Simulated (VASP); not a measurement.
Runs of VASP 6.6.1 on Nd. The structure is cubic, space group Im-3m (No. 229). The conventional cell has a = 4.151 Å, b = 4.151 Å, c = 4.151 Å, α = 90.00°, β = 90.00°, γ = 90.00°. Around Nd (site symmetry m-3m) lie 8 Nd at 3.59 Å. This isn't the form of Nd at room conditions, which is double hcp.

| task | level | spin | U | cell | k mesh | cutoff (eV) | smearing | LDAUTYPE | hund's J | target pressure | other keys | gap on the mesh (eV) | pressure (GPa) | moment (μB) |
| --- | --- | --- | --- | --- | --- | --- | --- | --- | --- | --- | --- | --- | --- | --- |
| relaxation of the atoms | PBEsol+U | collinear, ferromagnetic start | Nd f U = 4 eV | atoms relaxed from: cell strained at random at fixed volume | 9 × 9 × 9 | 520 | methfessel-paxton 0.2 eV | - | - | - | IBRION = 2; POTIM = 0.1 | none | -2.4 | 0.00 |
| single point | PBE | collinear, ferromagnetic start | - | as given | 9 × 9 × 9 | 520 | gaussian 0.02 eV | - | - | - | - | none | -0.3 | 0.33 |
| relaxation of cell and atoms | revPBE+D4+U | collinear, ferromagnetic start | Nd f U = 8 eV, J = 1.0 eV | relaxed to 2 GPa | 9 × 9 × 9 | 600 | gaussian 0.1 eV | 2 | 1 | 2 GPa | PSTRESS = 20; NBANDS = 8 | none | 2.0 | (a) |
| band structure | PBE | collinear, ferromagnetic start | - | volume scaled by 0.8 | 9 × 9 × 9 | 520 | methfessel-paxton 0.2 eV | - | - | - | - | - | - | 0.01 |

Alike in all rows: potentials or basis VASP PAW PBE potentials, release 64 (Nd_3), 4f in core.

Question: Fill in the values left out.

Answer: (a) 0.34.

Caveats: the magnetic or orbital state may not be the lowest; spin-orbit coupling is left out, which moves the levels of the heavy elements; the 4f electrons are frozen in the core as for a trivalent ion, so they carry no moment and show no levels; U is put on an f shell that these potentials keep in the core, so it has next to no effect (some runs); the PAW data sets were made with another functional, which shifts forces and pressure a little (some runs); the relaxation stopped at its first step, so nothing moved (some runs); the cell is relaxed towards a set pressure, so the enthalpy falls and the energy may rise (some runs).

A k mesh can miss the band edges, and the runs leave out spin-orbit coupling on Nd.

A gap of «none» marks a metal or a gap under the smearing width.

Wall-clock times: PBE single point, 33 s; LDA band structure, 35 s; revPBE+D4+U cell relaxation, 38 s; PBEsol+U relaxation, 3.1 min. They ran on one MPI rank of Intel Xeon 6975P-C (Granite Rapids). Launch command of the longest: `mpirun -np 1 vasp_std > vasp.out`. Each time covers all that its run computed. The hosts were shared with other jobs, which can slow a run.
